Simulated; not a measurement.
**SiO2 (P6_422), a vibration from a frozen displacement**

Theory: DFT PBEsol, scalar-relativistic, plane waves, PAW. Settings: plane waves to 420 eV, k-mesh 6×6×4 (Γ-centred), Gaussian smearing 0.05 eV. No spin polarisation. Energies are free energies at this smearing, counted from the undisturbed cell; pressure is positive in compression.

Zero of the scan (relaxed at this level; this form isn't the usual structure):

```
CELL_PARAMETERS angstrom
5.08022 0.00000 0.00000
-2.54011 4.39960 0.00000
0.00000 0.00000 5.55837
ATOMIC_POSITIONS crystal
Si 0.00000 0.50000 0.33333
Si 0.50000 0.50000 0.66667
Si 0.50000 0.00000 0.00000
O 0.58451 0.79225 0.83333
O 0.79225 0.58451 0.50000
O 0.79225 0.20775 0.16667
O 0.41549 0.20775 0.83333
O 0.20775 0.41549 0.50000
O 0.20775 0.79225 0.16667
```

Atom 4 (O) is moved by x along the Cartesian unit vector (0.707, -0.707, 0.000); the cell and all other atoms stay fixed. The cell's volume is 124.23 Å³; the moved atoms weigh 15.999 u together and the others 164.250 u.

| x (Å) | ΔE (meV/cell) | total force on the moved atoms along the move (eV/Å) | pressure (GPa) |
| --- | --- | --- | --- |
| -0.2000 | 839.90 | 8.9132 | 3.1185 |
| -0.1333 | 359.16 | 5.5784 | 1.4748 |
| -0.0667 | 87.08 | 2.6491 | 0.4503 |
| 0.0000 | 0.00 | 0.0000 | 0.0033 |
| 0.0333 | 20.93 | -1.2507 | -0.0140 |
| 0.0667 | 83.19 | -2.4737 | 0.1009 |
| 0.1000 | 185.57 | -3.6723 | 0.3438 |
| 0.1333 | 327.64 | -4.8594 | 0.7116 |
| 0.1667 | 509.76 | -6.0459 | 1.2025 |
| 0.2000 | 730.79 | -7.2298 | 1.8104 |

**Question.** What frequency belongs to this motion?

**Answer.** The force constant is k = −dF/dx = 38.276 eV/Å², from the parabola through x = -0.0667, 0 and 0.0333. In every cell the moved atoms swing against the rest, so the mass is μ = m₁m₂/(m₁ + m₂) = 14.579 u, and ν̃ = 521.5 cm⁻¹ × √(|k|/μ) = 845 cm⁻¹. The pattern needn't be a normal mode: ν̃² is then a weighted mean of the squared nonzero frequencies at the zone centre of this cell, taken without macroscopic field, so it lies between the lowest and the highest of them.

**Question.** How far does the harmonic law reach?

**Answer.** At x = -0.200 Å, kx²/2 = 765.53 meV against the computed 839.90 meV (+9.7 %): the well stiffens in this direction at large amplitude.

Cost: 10 runs of about 3.1 core-minutes in all, on Intel Xeon (Ice Lake) (shared hosts).

The restoring force reflects mainly the stiffness of the Si–O bonds. The oxygen bridges two silicon atoms, and its path runs obliquely to the line between them, so one bond shortens while the other lengthens, with some sideways rocking mixed in. That admixture probably places 845 cm⁻¹ below the antisymmetric Si–O stretching bands typical of quartz, since rocking is much softer than stretching.

The well is lopsided: at every matched amplitude, negative displacement costs more energy and meets a larger force. The geometry explains this, as the bond compressed on that side is aligned more closely with the motion than the one compressed on the other, and short-range repulsion rises faster than bond attraction weakens. The pressure, 3.1185 GPa at one end against 1.8104 GPa at the other, fits the same picture.

The positive curvature doesn't establish that this hexagonal framework is dynamically stable, because the soft distortion towards ordinary quartz is a cooperative tilting of nearly rigid tetrahedra, which moving a single oxygen barely probes.
